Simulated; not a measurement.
Crystal: Ra.

```xyz
1
Lattice="-2.5740 2.5740 2.5740 2.5740 -2.5740 2.5740 2.5740 2.5740 -2.5740" Properties=species:S:1:pos:R:3 pbc="T T T"
Ra    0.0000    0.0000    0.0000
```

```yaml
Program: an electronic-structure code
Task: single point
Functional: PBE
Potentials_or_basis: all-electron LAPW, scalar-relativistic
Cutoff: 72 eV (chosen from the basis error)
Basis_error_allowed: 0.001 eV/atom
k_mesh: 7 × 7 × 7
Occupations: fermi-dirac, width 0.05 eV
Spin: no spin polarisation
```

On this cell: pressure 0.4 GPa; band gap on the k mesh none (metal or under the smearing width).

The same run follows on a disturbed copy (cell strained at random at fixed volume):

```xyz
1
Lattice="-2.5240 2.4712 2.6039 2.5724 -2.4559 2.6370 2.6162 2.5481 -2.5886" Properties=species:S:1:pos:R:3 pbc="T T T"
Ra    0.0639    0.0421   -0.0086
```

Task: What does the disturbed cell give?

Result: The energy (extrapolated to zero smearing) moves by +4.1 meV/atom; pressure 0.4 GPa; band gap on the k mesh none (metal or under the smearing width).

Stress tensor (GPa, compression positive):
```
 0.36 -0.39 -0.23
-0.39  0.42 -0.05
-0.23 -0.05  0.38
```

Caveats: spin-orbit coupling is left out, which moves the levels of the heavy elements.

The runs don't all hold the same shells in valence.

Of two timed runs behind this (PBE single point), the shorter needed 1.1 s of wall time and the longer 5.9 s, on one thread of Intel Xeon 6975P-C (Granite Rapids). Launch command: `dft run input.yaml --threads 1 --pin off --max-ram 2560MiB --backend cpu --events-out ev --progress --plain --runs-dir out`. The hosts were shared with other jobs. The program was a development build.
